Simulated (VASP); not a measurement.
Here is a VASP 6.6.1 calculation.

File INCAR:

```
PREC     = Accurate       # precision mode
ENCUT    = 520            # plane-wave cutoff, eV
EDIFF    = 1E-6           # SCF threshold, eV
ISMEAR   = 0              # smearing method
SIGMA    = 0.05           # smearing width, eV
LREAL    = F              # projectors in reciprocal space
LASPH    = T              # aspherical terms in the spheres
NELM     = 100            # most SCF steps
ALGO     = Fast           # electronic algorithm
ISIF     = 2              # what is computed and relaxed
LWAVE    = F              # write WAVECAR
LCHARG   = F              # write CHGCAR
GGA      = PE             # functional
IVDW     = 12             # dispersion correction
NBANDS   = 33             # bands
```

The input KPOINTS:

```
Automatic mesh
0
Gamma
  8 6 4
```

The input POSCAR:

```
ZrS2
1.0
   -3.6237530547     -0.0127252752      0.0919994650
    0.1448020169     -0.0939454985     -5.7610020770
   -0.0220408232     -6.3835357174     -0.1033825627
Zr S
2 4
Direct
   -0.0137435047      1.0012809455     -0.0036512672
    0.4862656329      1.0082384137      0.4926543918
    0.5163824792      0.7452061155      0.1630052374
    0.0608215811      0.7428305112      0.6922780969
    0.0074956199      0.2302648459      0.3386799487
    0.4427781915      0.2721791682      0.8170335924
```

Potentials or basis: VASP PAW PBE potentials, release 64 (Zr_sv, S).

The run is started by

```sh
$ cat potpaw_PBE.64/Zr_sv/POTCAR potpaw_PBE.64/S/POTCAR > POTCAR
$ mpirun -np 1 vasp_std > vasp.out
```

Question: Predict the largest force.

Answer: 1.839 eV/Å.

Question: What does it give for the dispersion energy per atom?

Answer: -0.356 eV.

Question: What does it give for the band gap on the k mesh?

Answer: 0.68 eV, indirect (least direct gap 1.12 eV).

Forces on the atoms (eV/Å):
```
Zr  -0.553  0.639 -0.144
Zr   0.183 -0.940  1.060
S    1.287 -0.711  0.028
S    1.041  0.187  0.250
S   -0.644  0.849 -1.499
S   -1.314 -0.024  0.305
```

Caveat: forces of over 1 eV/Å show positions far from the minimum, so gaps and moduli don't describe the material at rest. A k mesh can miss the band edges.

Run time: the PBE+D3(BJ) single point behind this (6 atoms in its input) took 15 min (wall time) on one MPI rank of AMD EPYC 7R13 (Zen 3). The host was shared with other jobs, which can slow a run.
